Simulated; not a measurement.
Crystal: Al2O3.

```
CELL_PARAMETERS angstrom
4.43348 -2.86990 0.00000
4.43348 2.86990 0.00000
-2.18855 0.00000 4.65786
ATOMIC_POSITIONS crystal
Al 0.74202 0.92725 0.41896
Al 0.25798 0.07275 0.58104
Al 0.92725 0.74202 0.91896
Al 0.07275 0.25798 0.08104
O 0.39269 0.18062 0.35495
O 0.95736 0.04264 0.25000
O 0.81938 0.60731 0.14505
O 0.60731 0.81938 0.64505
O 0.04264 0.95736 0.75000
O 0.18062 0.39269 0.85495
```

The cell comes from a database or a generator and needn't be the stable form of this composition.

Base run:

- Program: an electronic-structure code
- Functional: PBEsol
- Potentials or basis: built-in PAW
- Cutoff: 420 eV
- Density cutoff: 1680 eV
- k mesh: 6 × 6 × 6
- Occupations: fermi-dirac, width 0.05 eV
- Spin: no spin polarisation

Its results: band gap on the k mesh 4.48 eV, direct; pressure -2.6 GPa; largest force 0.124 eV/Å.

Question: The run is repeated on the same cell with these changes: functional from PBEsol to BLYP. What comes out?

Answer: Band gap on the k mesh 4.74 eV, direct; pressure 2.6 GPa; largest force 0.070 eV/Å.

BLYP binds less tightly than PBEsol, so the same cell stands under more pressure.

Caveats: the PAW data sets come from PBE, with cores solved anew for the run's functional, which leaves a small shift of forces and pressure; the potentials were made for another functional, which shifts forces and pressure (some runs); the density of states is complete only up to the lowest level of the last band computed (some runs).

Not every run made on this cell is shown here.

Cost: of two timed runs behind this (inputs of 10 atoms), the shorter needed 16 s of wall time and the longer 19 s, on 4 threads of Arm Neoverse V1 or Arm Neoverse V2. Of these: PBEsol band structure, 16 s. Launch command: `dft run input.yaml --threads 4 --pin off --max-ram 11264MiB --backend cpu --events-out ev --progress --plain --runs-dir out`. The hosts were shared, so the times are rough. The program was a development build.
